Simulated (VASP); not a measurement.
Crystal: InF3.

```xyz
8
Lattice="2.6021 1.5023 4.9075 -2.6021 1.5023 4.9075 0.0000 -3.0047 4.9075" Properties=species:S:1:pos:R:3 pbc="T T T"
In    0.0000    0.0000    7.3613
In    0.0000    0.0000    0.0000
F    -0.7583    1.5023    8.5881
F    -1.6802    0.0945    6.1344
F     0.9219    1.4079    6.1344
F     0.7583   -1.5023    6.1344
F    -0.9219   -1.4079    8.5881
F     1.6802   -0.0945    8.5881
```

The cell comes from a database or a generator and needn't be the stable form of this composition.

```yaml
Program: VASP 6.6.1
Task: single point
Functional: PBE
Potentials_or_basis: VASP PAW PBE potentials, release 64 (In_d, F)
Cutoff: 520 eV
k_mesh: 6 × 6 × 6
Occupations: fermi-dirac, width 0.05 eV
Spin: no spin polarisation
```

On this cell: pressure 4.8 GPa; largest force 0.172 eV/Å; band gap on the k mesh 4.26 eV, indirect (least direct gap 4.29 eV).

The same run follows on a disturbed copy (atoms moved at random, drawn with an rms of 0.05 Å):

```xyz
8
Lattice="2.6021 1.5023 4.9075 -2.6021 1.5023 4.9075 0.0000 -3.0047 4.9075" Properties=species:S:1:pos:R:3 pbc="T T T"
In   -0.0101   -0.0479    7.3535
In   -0.0573    0.0648   -0.0137
F    -0.7429    1.5753    8.4956
F    -1.6869    0.1363    6.1789
F     0.9160    1.3972    6.0641
F     0.7972   -1.5174    6.1197
F    -0.9221   -1.3596    8.6170
F     1.7306   -0.1049    8.5710
```

Problem. What changes?

Solution. The energy moves by +21.4 meV/atom; pressure 5.7 GPa; largest force 1.873 eV/Å; band gap on the k mesh 4.23 eV, indirect (least direct gap 4.24 eV).

Forces on the atoms (eV/Å):
```
In   0.476  0.875 -0.099
In   1.206 -1.404  0.285
F    0.076 -0.236  0.033
F   -0.393  0.011 -0.482
F   -0.766 -0.174  0.728
F    0.155  0.310  0.186
F   -0.018 -0.444  0.231
F   -0.736  1.062 -0.883
```

Stress tensor (GPa, compression positive):
```
 5.76  0.07 -0.30
 0.07  5.36 -1.01
-0.30 -1.01  5.99
```

Caveats: spin-orbit coupling is left out, which moves the levels of the heavy elements.

A k mesh can miss the band edges.

Of two timed runs behind this (PBE single point; inputs of 8 atoms), the shorter needed 2.7 min of wall time and the longer 9.8 min, on one MPI rank of Intel Xeon Platinum 8488C (Sapphire Rapids). Launch command: `mpirun -np 1 vasp_std > vasp.out`. The hosts were shared with other jobs, which can slow a run.
